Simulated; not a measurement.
Set up this calculation, as the native input.

```yaml
Task: single point
Functional: PBEsol
Potentials_or_basis: built-in PAW
Cutoff: "420 eV (not typed: the program's choice for these potentials)"
k_mesh: 7 × 7 × 5
Occupations: fermi-dirac, width 0.05 eV
Spin: no spin polarisation
```

Zn2SeS:

```xyz
4
Lattice="3.9093 0.0000 0.0000 0.0000 3.9093 0.0000 0.0000 0.0000 5.5221" Properties=species:S:1:pos:R:3 pbc="T T T"
Se   -0.0242   -0.0346    2.7860
Zn    0.0178    1.9111    1.3161
Zn    1.9733   -0.0164    4.1935
S     1.9488    1.9705    0.0555
```

The cell comes from a database or a generator and needn't be the stable form of this composition.

The cell isn't the ideal one: atoms moved at random, drawn with an rms of 0.05 Å.

The input as run:

input.yaml

```yaml
crystal:
  lattice:
    - [3.90928706, 0.0, 0.0]
    - [0.0, 3.90928706, 0.0]
    - [0.0, 0.0, 5.52211514]
  atoms:
    - { symbol: Se, position: [-0.006187, -0.008861, 0.504522] }
    - { symbol: Zn, position: [0.004544, 0.488866, 0.238326] }
    - { symbol: Zn, position: [0.504776, -0.004189, 0.759409] }
    - { symbol: S, position: [0.498494, 0.50406, 0.010046] }
hamiltonian:
  xc: pbesol
  pseudopotentials: { kind: paw }
kpoints:
  mp_grid: { grid: [7, 7, 5] }
scf:
  occupations: { method: fermi_dirac, width: 0.05 }
output:
  forces: true
  stress: true
  eigenvalues: true
```

Potentials or basis: built-in PAW.

The run is started by

```bash
$ dft run input.yaml --threads 2 --pin off --max-ram 5632MiB --backend cpu --events-out ev --progress --plain --runs-dir out
```

It gave:

```yaml
Pressure: -1.0 GPa
Largest_force: 0.508 eV/Å
Band_gap_on_the_k_mesh: 1.47 eV, direct
```

Caveat: odd divisions of the mesh miss points on the zone boundary, where band edges often lie, so the gap on the mesh can be too wide; the PAW data sets come from PBE, with cores solved anew for the run's functional, which leaves a small shift of forces and pressure.

Run time: 12 s on 2 threads of Arm Neoverse V2 (shared host), peak memory 0.49 GiB.
